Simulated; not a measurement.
## Sensitivity of the gradients in WO3 to the input

Cell: a computed structure from the Materials Project (it need not be an observed phase).

```cif
data_WO3
_symmetry_space_group_name_H-M 'P2_1/c'
_symmetry_Int_Tables_number 14
_cell_length_a 3.9435
_cell_length_b 7.7811
_cell_length_c 7.5394
_cell_angle_alpha 90.000
_cell_angle_beta 90.101
_cell_angle_gamma 90.000
loop_
_atom_site_label
_atom_site_type_symbol
_atom_site_symmetry_multiplicity
_atom_site_Wyckoff_symbol
_atom_site_fract_x
_atom_site_fract_y
_atom_site_fract_z
W W 4 e 0.9460 0.2842 0.2548
O5 O 4 e 0.9989 0.9866 0.7507
O7 O 4 e 0.0012 0.7496 0.4984
O8 O 4 e 0.5063 0.7301 0.7493
```

One atom of each set is listed.

Reference run. The numbers come from a DFT calculation (PBE, plane waves and PAW, scalar-relativistic, 420 eV cutoff, Γ-centred 6×3×3 k-points, Fermi–Dirac smearing 0.02 eV).

(1) The input is changed as follows: `hamiltonian.xc`: pbe → pbesol; `magnetization`: not typed → {spin_polarized: true}; `hamiltonian.hubbard`: not typed → {sites: [{species: W, l: d, u_eff: 5.0}], double_counting: fll}. What happens to V_zz (10²¹ V/m²) and η?

## Answers

(1) 

| site | V_zz reference | η reference | V_zz changed | η changed |
| --- | --- | --- | --- | --- |
| W | 13.94 | 0.74 | 14.45 | 0.61 |
| O5 | 3.49 | 0.43 | 4.00 | 0.29 |
| O7 | 6.00 | 0.04 | 6.24 | 0.03 |
| O8 | 2.81 | 0.35 | 3.42 | 0.19 |

The largest change of V_zz is on O8, from 2.81 to 3.42. The whole tensor moves most on W, by 1.10 along its most changed direction. In per cent, |V_zz| changes by +4 on W, +4 to +22 on O (all sites that start above 0.5). Where |V_zz| stays above 0.1, η moves most on O8, from 0.35 to 0.19. Its pressure is -7 GPa, against -3 GPa in the reference run. SCF iterations: 9 and 15. New warnings: no starting moments.

On the reference run: The largest force is 0.4 eV/Å, so the atoms aren't at the calculated equilibrium and relaxing them would move these values. Without spin–orbit coupling the gradients at and beside W can be off by some per cent, at some sites by more.

Timing: of two timed runs behind this (inputs of 16 atoms), the shorter took 30 s of wall time and the longer 56 s, on one thread of Arm Neoverse V2. Launch command: `dft run input.yaml --threads 1 --pin off --max-ram 3072MiB --backend cpu --events-out ev --progress --plain --runs-dir out`. The hosts were shared, so the times are rough. The program was a development build.
